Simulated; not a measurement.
## RhTe₂ under pressure: fit and missing row

RhTe₂, P-3m1, a = 3.916 Å, c = 5.266 Å. The structure is a COD entry; whether it is the stable form wasn't checked. The program: PBE+D3(BJ), PAW, 420 eV, Γ-centred 12×12×8 mesh on 3 atoms, Gaussian smearing 0.10 eV; no spin polarisation. Cell and atoms are relaxed at each pressure, and no other structure is tried, so the rows at high pressure may lie past a change of phase.

```tsv
V (Å³/atom)	P (GPa)
17.990	40.03
?	19.95
21.025	9.98
21.955	5.02
22.693	2.00
23.311	0.00
24.130	-2.00
```

Task: Take V0 = 23.311 Å³/atom, fit the third-order Birch–Murnaghan form to the other rows, and predict the missing volume.

Result: With the Eulerian strain f = ½[(V0/V)^(2/3) − 1] and y = P/[3f(1 + 2f)^(5/2)], the form is the line y = B0 + 1.5 B0 (B0′ − 4) f. Rows (f, y): 0.09428, 91.9; 0.03562, 78.6; 0.02038, 74.3; 0.00904, 70.5; -0.01138, 62.1. Means f = 0.02959, y = 75.480; Σ(Δf)² = 0.006407, ΣΔfΔy = 1.742; the slope is their ratio. y = 67.43 + 272.0 f GPa, so B0 = 67.4 GPa and B0′ = 4 + 2 × (272.0)/(3 × 67.43) = 6.69. P = 19.95 GPa is met at f = 0.05987 (y = 83.71), so V = V0 (1 + 2f)^(−3/2) = 19.674 Å³/atom. The run gave 19.714 Å³/atom, so the fit is 0.040 Å³/atom too low, within twice the rms miss on the fitted rows (0.027 Å³/atom). With a term in f² added B0′ becomes 7.84, so this figure hangs on the form.

The mesh isn't the same in all rows (12×12×8, 15×15×10).

Timing: 7 of the runs behind this (inputs of 3 atoms) took 62 s to 2.5 min of wall time each (median 78 s), on one thread of Arm Neoverse V2 (where recorded). Among them: PBE+D3(BJ) cell relaxation, 1.8 min. Some hosts were shared, so the times are rough. The program was a development build.
